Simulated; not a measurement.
## How the vibrations of AlCu3 change with volume

Computed with DFT PBEsol, scalar-relativistic, plane waves, PAW. Cutoff 420 eV, 12×12×8 k-points (Γ-centred), Fermi-Dirac smearing of 0.15 eV. No spin polarisation. Phonons by linear response, acoustic sum rule imposed.

Relaxed structure:
```
Al Cu
1.0
     5.14460    0.00000    0.00000
    -2.57230    4.45535    0.00000
     0.00000    0.00000    4.17613
Al Cu
2 6
Direct
  0.66667 0.33333 0.25000
  0.33333 0.66667 0.75000
  0.33057 0.16528 0.75000
  0.83472 0.16528 0.75000
  0.83472 0.66943 0.75000
  0.66943 0.83472 0.25000
  0.16528 0.83472 0.25000
  0.16528 0.33057 0.25000
```

In a metal, frequencies depend on the k mesh and the smearing, soft modes most.

Cells at 0.98 and 1.02 times the equilibrium volume were relaxed in shape and atoms as far as symmetry leaves them free; γ = −d ln ν / d ln V, modes matched by rank.

(1) Give the optical frequencies at Γ (cm⁻¹) at the three volumes and the mode Grüneisen parameters.

(2) What pressures hold the two strained cells, and what bulk modulus follows?

Answers

(1)
```csv
0.98 V,V,1.02 V,γ,degeneracy
124,120,116,1.66,2
134,130,126,1.49,1
143,137,132,1.87,2
148,143,138,1.65,2
178,171,164,2.10,1
180,173,166,1.99,1
194,185,177,2.19,2
202,193,185,2.24,2
225,214,204,2.41,1
242,230,219,2.43,1
296,285,274,1.92,1
308,296,285,1.94,2
321,308,296,2.04,2
324,311,299,1.99,1
```

(2) 3.22 GPa at 0.98 V and -2.87 GPa at 1.02 V, so B = −dP/d ln V ≈ 152 GPa.

Wall times, where recorded: PBEsol fixed-volume relaxation (2 runs, 8 atoms), 51 to 55 s each; PBEsol cell relaxation (8 atoms), 70 s; PBEsol phonon run (3 runs), 14 to 35 min each. They ran on 2 threads of various Arm Neoverse and Intel Xeon processors. This isn't a like-for-like benchmark. The hosts were shared with other jobs. The program was a development build.
